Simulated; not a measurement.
# AlAs (F-43m): a series of runs

One crystal, AlAs, is run at these levels: LDA; tasks: single point, equation of state.

Program: an electronic-structure code. These are calculated values, not measurements. Logs are shortened: lines on timing, memory, paths and dates and some standing lists are left out, and cuts for length are marked.

### 1 The crystal as given

Symmetry: F-43m, No. 216, cubic system. The conventional cell has a = 5.661 Å, b = 5.661 Å, c = 5.661 Å, α = 90.00°, β = 90.00°, γ = 90.00°. As (site symmetry -43m) has 4 Al at 2.45 Å as nearest neighbours. Al (site symmetry -43m) has 4 As at 2.45 Å as nearest neighbours.

### 2 Single point, LDA, 21.31 Å³/atom (volume scaled by 0.94)

input.yaml reads:

```yaml
crystal:
  lattice:
    - [0.0, 2.7726205221, 2.7726205221]
    - [2.7726205221, 0.0, 2.7726205221]
    - [2.7726205221, 2.7726205221, 0.0]
  atoms:
    - { symbol: As, position: [0.75, 0.75, 0.75] }
    - { symbol: Al, position: [0.0, 0.0, 0.0] }
hamiltonian:
  xc: lda
  pseudopotentials: { kind: paw }
kpoints:
  mp_grid: { grid: [8, 8, 8] }
scf:
  occupations: { method: fermi_dirac, width: 0.05 }
output:
  forces: true
  stress: true
  eigenvalues: true
```

Potentials or basis: built-in PAW.

Run with:

```console
$ dft run input.yaml --threads 2 --pin off --max-ram 5120MiB --backend cpu --events-out ev --progress --plain --runs-dir out
```

What it wrote:

```text
Warning: RAYON_NUM_THREADS=2 ignored (pool sized by the plan → 2); use --threads N
Engine: dft, x86_64-unknown-linux-gnu
Pseudopotentials: kind: paw
Pseudopotential: As, paw, valence charge 15, recommended cutoff 420 eV (normal), As.paw
Pseudopotential: Al, paw, valence charge 3, recommended cutoff 420 eV (normal), Al.paw
Functional definition: SPW92
  exchange = slater_x
  correlation = pw_c
Crystal: 2 atoms, lattice volume = 42.629 Å³
Basis set: ecut = 420 eV, 869 PW (Γ)
Bands: 13, of which v1, the nominal top of the filled ones, is band 9 counted from 1 (8 counted from 0)
Symmetry: 24 space group operations
Space group: F-43m (ITA 216), of the structure as read, at distance tolerance 3.5e-5 Å
k-points: 29 of 512 (time reversal used)
Non-local potential: As, projectors of the file, l = 0: 2, l = 1: 2, l = 2: 3, l = 3: 1
Non-local potential: Al, projectors of the file, l = 0: 2, l = 1: 2, l = 2: 1
PAW form: soft (Blöchl's): semilocal exchange-correlation on the pseudo side does not see the compensation charge
PAW frozen core: As, regenerated for the run's functional, and the local potential with it (the file was generated under x = pbe(κ = 0.804, μ = 0.2195149727645171), c = pbe(β = 0.06672455060314922))
PAW frozen core: Al, regenerated for the run's functional, and the local potential with it (the file was generated under x = pbe(κ = 0.804, μ = 0.2195149727645171), c = pbe(β = 0.06672455060314922))
PAW one-centre angular grid: As, 590 points (default); XC on 64 Gauss nodes
PAW one-centre angular grid: Al, 110 points (default); XC on 64 Gauss nodes
Initial density: superposition of atomic densities (neutral atoms: chi_scale 0, normalization atom), corrected by the library's trained network
Initial wavefunctions: pseudopotential atomic-orbital guess
Functional: x = slater, c = lda
SCF iter   1: F=—  HF=-5287.468989 eV  |F-HF|=—  |Δ(HF+E_count)|=         —  Δρ=3.95e-3  dr2=3.17e-3  ethr=1.77e-3  ⟨swp⟩=5.4  Hψ=2288  notcnv=0
preconditioner: auto → none  [insulator: Δε(μ)=1.243 eV  Ē_g=10.193 eV  σ=0.050 eV  W_gap=1.00  n_scr=14 (ndim 8)  ℏωp=16.1 eV  f_vac=0.002  D(μ)=0.00/eV (n_scr^D=0)  ε∞_Penn≈3.5]
SCF iter   2: F=—  HF=-5287.468013 eV  |F-HF|=—  |Δ(HF+E_count)|=   9.76e-4  Δρ=1.97e-3  dr2=7.25e-4  ethr=1.76e-5  ⟨swp⟩=1.3  Hψ=646  notcnv=0
SCF iter   3: F=—  HF=-5287.467910 eV  |F-HF|=—  |Δ(HF+E_count)|=   1.03e-4  Δρ=1.40e-4  dr2=8.72e-6  ethr=4.03e-6  ⟨swp⟩=1.1  Hψ=389  notcnv=0
SCF iter   4: F=—  HF=-5287.467908 eV  |F-HF|=—  |Δ(HF+E_count)|=   2.15e-6  Δρ=1.50e-5  dr2=1.06e-7  ethr=4.84e-8  ⟨swp⟩=2.0  Hψ=630  notcnv=0
iter 5 did not close the SCF: its close was put off for the readings that it lacked (scf_convergence_deferred on its scf_iter line)
SCF iter   5: F=-5287.467908 eV  HF=-5287.467908 eV  |F-HF|=4.15e-9  |Δ(HF+E_count)|=   1.13e-7  Δρ=8.20e-6  dr2=1.14e-8  ethr=5.90e-10  ⟨swp⟩=2.0  Hψ=638  notcnv=0
SCF iter   6: F=-5287.467908 eV  HF=-5287.467908 eV  |F-HF|=2.63e-9  |Δ(HF+E_count)|=  8.61e-10  Δρ=1.23e-6  dr2=1.13e-9  ethr=6.35e-11  ⟨swp⟩=1.7  Hψ=1149  notcnv=0
SCF 1 converged in 6 iterations: F = -5287.467908 eV  dr2 = 1.13e-9
SCF converged after 6 iterations
Free energy (F): -5287.467908 eV
Harris-Foulkes:  -5287.467908 eV  (|F-HF|=2.63e-9)
Internal energy: -5287.467908 eV  (E = F + TS)
E sigma→0 (E₀):  -5287.467908 eV
Entropy (-TS):   -0.000000 eV (-0.000 meV/atom)
Fermi energy:    7.444967 eV
--- Per-component energies (eV) ---
  E_band       = -261.236674
  E_kinetic    = 129.199265
  E_local      = -2074.251448  (includes V_loc(G=0)·N_el)
  E_nonlocal   = -653.900102
  E_hartree    = 1112.857037
  E_xc         = -119.288176
  E_vxc        = -110.180302  (∫ρ·V_xc dr)
  E_paw        = -2197.530347  (= ΣΔE_a)
  E_vpaw       = 222.180003  (= ΣTr[D̂ρ^β])
  E_aug_tail   = 0.000004  (compensation charges beyond the density's cutoff)
  E_ewald      = -1486.685087
  E_core_change = 2.130947  (= ΣΔE_core)
  E_smearing   = -0.000000  (= −TS)
  E_closure    = 0.000000  (closes the sum)
  Σ components = -5287.467908   (vs F -5287.467908, Δ=0.00e0)
--- Forces (eV/Å), atoms counted from 1 ---
  atom   1  As     0.00000000    -0.00000000     0.00000000
  atom   2  Al    -0.00000000     0.00000000     0.00000000
  max |Σ_I F_I| component: 1.73e-16 eV/Å
--- Stress (GPa, compression-positive) ---
        3.743689       0.000000      -0.000000
       -0.000000       3.743689       0.000000
       -0.000000       0.000000       3.743689
  P = ⅓ Tr σ = 3.7437 GPa (37.437 kbar)
--- Band table (eV; the first three rows and the last of 29) ---
  k-point 0: bands = ["-27.7093", "-27.7093", "-27.7093", "-27.6960", "-27.6960", "-5.4499", "6.8156", "6.8156", "6.8156", "9.1595", "11.1916", "11.1916", "11.1916"]
  k-point 1: bands = ["-27.7093", "-27.7091", "-27.7091", "-27.6959", "-27.6959", "-5.2856", "5.3509", "6.6458", "6.6458", "9.8468", "11.4878", "11.4878", "11.6604"]
  k-point 2: bands = ["-27.7091", "-27.7087", "-27.7087", "-27.6958", "-27.6958", "-4.8272", "3.2892", "6.3128", "6.3128", "9.5763", "11.8180", "11.8180", "13.5171"]
  k-point 28: bands = ["-27.7089", "-27.7083", "-27.7068", "-27.6962", "-27.6953", "-3.2600", "1.5590", "3.3856", "3.7765", "11.0953", "12.6681", "12.7118", "12.8793"]
```

Run time: 0.45 s. Hardware: 2 threads of INTEL XEON PLATINUM 8581C at 2.30GHz (Emerald Rapids), shared host; peak memory 0.35 GiB.

Results:

* Free energy: -5287.4679 eV
* Pressure: 3.7 GPa
* Band gap on the k mesh: 1.24 eV, indirect (least direct gap 2.34 eV)

Caveat: the PAW data sets come from PBE, with cores solved anew for the run's functional, which leaves a small shift of forces and pressure.

### 3 Single point, LDA, 21.77 Å³/atom (volume scaled by 0.96)

input.yaml, as its differences from that of step 2:

```diff
@@ -2,5 +2,5 @@
   lattice:
-    - [0.0, 2.7726205221, 2.7726205221]
-    - [2.7726205221, 0.0, 2.7726205221]
-    - [2.7726205221, 2.7726205221, 0.0]
+    - [0.0, 2.7921466621, 2.7921466621]
+    - [2.7921466621, 0.0, 2.7921466621]
+    - [2.7921466621, 2.7921466621, 0.0]
   atoms:
```

Potentials or basis: built-in PAW.

Run with:

```console
$ dft run input.yaml --threads 2 --pin off --max-ram 5120MiB --backend cpu --events-out ev --progress --plain --runs-dir out
```

Wall time 0.45 s (2 threads of INTEL XEON PLATINUM 8581C at 2.30GHz (Emerald Rapids), shared host); peak memory 0.35 GiB.

Results (log left out):

| Property | Result |
| --- | --- |
| Free energy | -5287.4838 eV |
| Pressure | 1.9 GPa |
| Band gap on the k mesh | 1.28 eV, indirect (least direct gap 2.17 eV) |

Caveat: the PAW data sets come from PBE, with cores solved anew for the run's functional, which leaves a small shift of forces and pressure.

### 4 Single point, LDA, 22.22 Å³/atom (volume scaled by 0.98)

input.yaml, as its differences from that of step 3:

```diff
@@ -2,5 +2,5 @@
   lattice:
-    - [0.0, 2.7921466621, 2.7921466621]
-    - [2.7921466621, 0.0, 2.7921466621]
-    - [2.7921466621, 2.7921466621, 0.0]
+    - [0.0, 2.8114034545, 2.8114034545]
+    - [2.8114034545, 0.0, 2.8114034545]
+    - [2.8114034545, 2.8114034545, 0.0]
   atoms:
```

Run with:

```console
$ dft run input.yaml --threads 2 --pin off --max-ram 5120MiB --backend cpu --events-out ev --progress --plain --runs-dir out
```

It took 0.45 s on 2 threads of INTEL XEON PLATINUM 8581C at 2.30GHz (Emerald Rapids), shared host; peak memory 0.36 GiB.

It converged, with:

* Free energy: -5287.4898 eV
* Pressure: 0.3 GPa
* Band gap on the k mesh: 1.32 eV, indirect (least direct gap 2.01 eV)

Caveat: the PAW data sets come from PBE, with cores solved anew for the run's functional, which leaves a small shift of forces and pressure.

### 5 Single point, LDA, 22.67 Å³/atom

input.yaml, as its differences from that of step 4:

```diff
@@ -2,5 +2,5 @@
   lattice:
-    - [0.0, 2.8114034545, 2.8114034545]
-    - [2.8114034545, 0.0, 2.8114034545]
-    - [2.8114034545, 2.8114034545, 0.0]
+    - [0.0, 2.8304, 2.8304]
+    - [2.8304, 0.0, 2.8304]
+    - [2.8304, 2.8304, 0.0]
   atoms:
```

Run with:

```console
$ dft run input.yaml --threads 2 --pin off --max-ram 5120MiB --backend cpu --events-out ev --progress --plain --runs-dir out
```

Wall time 0.45 s (2 threads of INTEL XEON PLATINUM 8581C at 2.30GHz (Emerald Rapids), shared host); peak memory 0.36 GiB.

Results (log left out):

```
Free energy            : -5287.4870 eV
Pressure               : -1.2 GPa
Band gap on the k mesh : 1.35 eV, indirect (least direct gap 1.85 eV)
```

Caveat: the PAW data sets come from PBE, with cores solved anew for the run's functional, which leaves a small shift of forces and pressure.

### 6 Single point, LDA, 23.13 Å³/atom (volume scaled by 1.02)

input.yaml, as its differences from that of step 5:

```diff
@@ -2,5 +2,5 @@
   lattice:
-    - [0.0, 2.8304, 2.8304]
-    - [2.8304, 0.0, 2.8304]
-    - [2.8304, 2.8304, 0.0]
+    - [0.0, 2.8491449171, 2.8491449171]
+    - [2.8491449171, 0.0, 2.8491449171]
+    - [2.8491449171, 2.8491449171, 0.0]
   atoms:
```

Potentials or basis: built-in PAW.

Run with:

```console
$ dft run input.yaml --threads 2 --pin off --max-ram 5120MiB --backend cpu --events-out ev --progress --plain --runs-dir out
```

It took 0.47 s on 2 threads of INTEL XEON PLATINUM 8581C at 2.30GHz (Emerald Rapids), shared host; peak memory 0.36 GiB.

It converged, with:

```
Free energy            : -5287.4762 eV
Pressure               : -2.6 GPa
Band gap on the k mesh : 1.38 eV, indirect (least direct gap 1.69 eV)
```

Caveat: the PAW data sets come from PBE, with cores solved anew for the run's functional, which leaves a small shift of forces and pressure.

### 7 Single point, LDA, 23.58 Å³/atom (volume scaled by 1.04)

input.yaml, as its differences from that of step 6:

```diff
@@ -2,5 +2,5 @@
   lattice:
-    - [0.0, 2.8491449171, 2.8491449171]
-    - [2.8491449171, 0.0, 2.8491449171]
-    - [2.8491449171, 2.8491449171, 0.0]
+    - [0.0, 2.8676463766, 2.8676463766]
+    - [2.8676463766, 0.0, 2.8676463766]
+    - [2.8676463766, 2.8676463766, 0.0]
   atoms:
@@ -19 +19,5 @@
   eigenvalues: true
+  write_density: true
+  write_potential: true
+  elf: true
+  volumetric_format: npy
```

Run with:

```console
$ dft run input.yaml --threads 2 --pin off --max-ram 5120MiB --backend cpu --events-out ev --progress --plain --runs-dir out
```

It took 0.63 s on 2 threads of INTEL XEON PLATINUM 8581C at 2.30GHz (Emerald Rapids), shared host; peak memory 0.36 GiB.

Results (log left out):

```
Free energy            : -5287.4583 eV
Pressure               : -3.8 GPa
Band gap on the k mesh : 1.41 eV, indirect (least direct gap 1.55 eV)
```

Caveat: the PAW data sets come from PBE, with cores solved anew for the run's functional, which leaves a small shift of forces and pressure.

### 8 Single point, LDA, 24.04 Å³/atom (volume scaled by 1.06)

input.yaml reads:

```yaml
crystal:
  lattice:
    - [0.0, 2.8859121326, 2.8859121326]
    - [2.8859121326, 0.0, 2.8859121326]
    - [2.8859121326, 2.8859121326, 0.0]
  atoms:
    - { symbol: As, position: [0.75, 0.75, 0.75] }
    - { symbol: Al, position: [0.0, 0.0, 0.0] }
hamiltonian:
  xc: lda
  pseudopotentials: { kind: paw }
kpoints:
  mp_grid: { grid: [8, 8, 8] }
scf:
  occupations: { method: fermi_dirac, width: 0.05 }
output:
  forces: true
  stress: true
  eigenvalues: true
```

Run with:

```console
$ dft run input.yaml --threads 2 --pin off --max-ram 5120MiB --backend cpu --events-out ev --progress --plain --runs-dir out
```

Wall time 0.48 s (2 threads of INTEL XEON PLATINUM 8581C at 2.30GHz (Emerald Rapids), shared host); peak memory 0.36 GiB.

It converged, with:

- Free energy: -5287.4339 eV
- Pressure: -4.8 GPa
- Band gap on the k mesh: 1.40 eV, direct

Caveat: the PAW data sets come from PBE, with cores solved anew for the run's functional, which leaves a small shift of forces and pressure.

### 9 Equation of state, LDA

Potentials or basis: built-in PAW.

This step only gathers the single runs of the series.

Results:

- Equilibrium volume: 22.30 Å³/atom
- Bulk modulus: 76 GPa
- Pressure derivative of the bulk modulus: 4.3

Energy against volume, from the lowest point:
| volume (Å³/atom) | energy (meV/atom) |
| --- | --- |
| 21.314 | 10.96 |
| 21.768 | 3.01 |
| 22.221 | 0.00 |
| 22.675 | 1.41 |
| 23.128 | 6.81 |
| 23.582 | 15.78 |
| 24.035 | 27.97 |
